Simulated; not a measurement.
**SnPt₃: a faulty run and its cure**

The input below was meant for crystalline SnPt₃, with PBE, plane waves and PAW.

```yaml
crystal:
  lattice:
    - [4.0, 0.0, 0.0]
    - [0.0, 4.0, 0.0]
    - [0.0, 0.0, 4.0]
  atoms:
    - { symbol: Sn, position: [0.0, 0.0, 0.0] }
    - { symbol: Pt, position: [0.0, 0.5, 0.5] }
    - { symbol: Pt, position: [0.5, 0.0, 0.5] }
    - { symbol: Pt, position: [0.5, 0.5, 0.0] }
basis:
  ecutwfc: 420
kpoints:
  mp_grid: { grid: [1, 1, 1] }
hamiltonian:
  xc: pbe
scf:
  occupations: { method: gaussian, width: 0.1 }
output:
  forces: true
  stress: true
  eigenvalues: true
```

The program printed (HF is the Harris–Foulkes energy, dr2 the density residual in eV):

```text
Pseudopotential: Sn, paw, valence charge 14, recommended cutoff 420 eV (normal)
Pseudopotential: Pt, paw, valence charge 18, recommended cutoff 420 eV (normal)
Crystal: 4 atoms, lattice volume = 64.000 Å³
Basis set: ecut = 420 eV, 1237 PW (Γ), exchange–correlation on 54×54×54 points (8 copies of the dense FFT grid, shifted against one another)
Bands: 41, of which v1, the nominal top of the filled ones, is band 34 counted from 1 (33 counted from 0)
Symmetry: 48 space group operations
Space group: Pm-3m (ITA 221), of the structure as read, at distance tolerance 4.0e-5 Å
k-points: 1
Initial density: superposition of atomic densities, corrected by the library's trained network
SCF iter   1: HF=-43582.410055 eV  Δρ=7.60e-2  dr2=6.08e0
SCF iter   2: HF=-43581.150478 eV  Δρ=4.20e-2  dr2=1.83e0
SCF iter   3: HF=-43581.607069 eV  Δρ=1.65e-1  dr2=2.19e1  recentre
SCF iter   4: HF=-43580.904801 eV  Δρ=1.09e-1  dr2=9.33e0
   ...
SCF iter  17: HF=-43580.685452 eV  Δρ=1.73e-4  dr2=2.24e-5
SCF iter  18: HF=-43580.685451 eV  Δρ=5.93e-5  dr2=2.51e-6
SCF iter  19: F=-43580.685451 eV  HF=-43580.685451 eV  Δρ=1.10e-5  dr2=8.40e-8
SCF 1 converged in 19 iterations: F = -43580.685451 eV  dr2 = 8.40e-8
SCF converged after 19 iterations
Free energy (F): -43580.685451 eV
E sigma→0 (E₀):  -43580.567206 eV
Entropy (-TS):   -0.236490 eV (-59.122 meV/atom)
Fermi energy:    20.978448 eV
--- Forces (eV/Å), atoms counted from 1 ---
  atom   1  Sn    -0.00000000    -0.00000000     0.00000000
  atom   2  Pt    -0.00000000     0.00000000     0.00000000
  atom   3  Pt     0.00000000    -0.00000000     0.00000000
  atom   4  Pt     0.00000000    -0.00000000    -0.00000000
--- Stress (GPa, compression-positive) ---
       41.209823      -0.000000       0.000000
       -0.000000      41.209823       0.000000
        0.000000       0.000000      41.209823
  P = ⅓ Tr σ = 41.2098 GPa (412.098 kbar)
```

**Question.** What is the cause?
A. One k-point for a metal
B. A total moment locked at a wrong value
C. A smearing wider than the gap allows
D. A cutoff meant in rydberg typed as eV
E. Too few SCF iterations allowed

**Answer.** A. One point can't sample a Fermi surface. The cure is a converged mesh.

Fix:

```diff
 kpoints:
-  mp_grid: { grid: [1, 1, 1] }
+  mp_grid: { grid: [10, 10, 10] }
```

Result of the mended run: a pressure of 10.11 GPa, no gap. The faulty run's energy lay 3.52 eV per atom higher.

Of two timed runs behind this (PBE single point; inputs of 4 atoms), the shorter took 0.51 s of wall time and the longer 4.2 s, on 2 threads (processor not recorded). The program was a development build.
